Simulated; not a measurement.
How much do the gradients of TiNbP3O12 depend on the method?

Cell: a Materials Project structure (computed, not necessarily an observed phase), taken as it stands.

Space group R3c:H (No. 161); a = 8.7335, c = 22.1805 Å, γ = 120.00°.

```
site  Wyckoff  site symmetry       x       y       z
  Ti       6a             3.  0.0000  0.0000  0.3586
  Nb       6a             3.  0.0000  0.0000  0.6400
   P      18b              1  0.3879  0.3401  0.5841
 O11      18b              1  0.8325  0.0294  0.3066
 O17      18b              1  0.1698  0.9731  0.6938
 O23      18b              1  0.8034  0.8335  0.4078
 O29      18b              1  0.2010  0.1725  0.5915
```

One atom of each set is listed; the run and its k-mesh use a cell of 34 atoms with edges of 8.95, 8.95, 8.95 Å.

First run. Computed with an electronic-structure code: DFT, PBE, plane waves and PAW, scalar-relativistic, 420 eV cutoff, Γ-centred 3×3×3 k-points, Fermi–Dirac smearing 0.02 eV.

```csv
site,V_zz (10²¹ V/m²),η
Ti,0.76,0.00
Nb,2.53,0.00
P,-2.01,0.26
O11,10.11,0.04
O17,9.96,0.06
O23,9.86,0.06
O29,9.46,0.08
```

Second run. The same atoms and settings, except that the functional is r2SCAN and the cutoff is 500 eV.

Question: Given the first result, estimate the second.

Answer: 

```
site   V_zz     η  change of V_zz
  Ti   0.72  0.00           -0.04
  Nb   2.46  0.00           -0.07
   P  -2.10  0.29           -0.09
 O11  10.32  0.04           +0.21
 O17  10.16  0.06           +0.20
 O23  10.13  0.06           +0.27
 O29   9.71  0.09           +0.25
```

The largest change of V_zz is on O23, from 9.86 to 10.13. In per cent, |V_zz| changes by -5 on Ti, -3 on Nb, +5 on P, +2 to +3 on O (all sites that start above 0.5).

Without spin–orbit coupling (the program notes it for Nb) the gradients can shift by some per cent, and by up to a factor of two, as the program warns.
For the first run: The largest force is 0.4 eV/Å, so the atoms aren't at the calculated equilibrium and relaxing them would move these values.
For the second run: At this cell the r2SCAN pressure is -6 GPa, so with r2SCAN the cell would shrink if it were relaxed. The entry's cell may itself be off. The largest force is 0.3 eV/Å, so the atoms aren't at the calculated equilibrium and relaxing them would move these values.

Run times: of two timed runs behind this (inputs of 34 atoms), the shorter took 1.8 min of wall time and the longer 3.3 min, on one thread of Arm Neoverse V1. Launch command: `dft run input.yaml --threads 1 --pin off --max-ram 2560MiB --backend cpu --events-out ev --progress --plain --runs-dir out`. The hosts were shared with other jobs. The program was a development build.
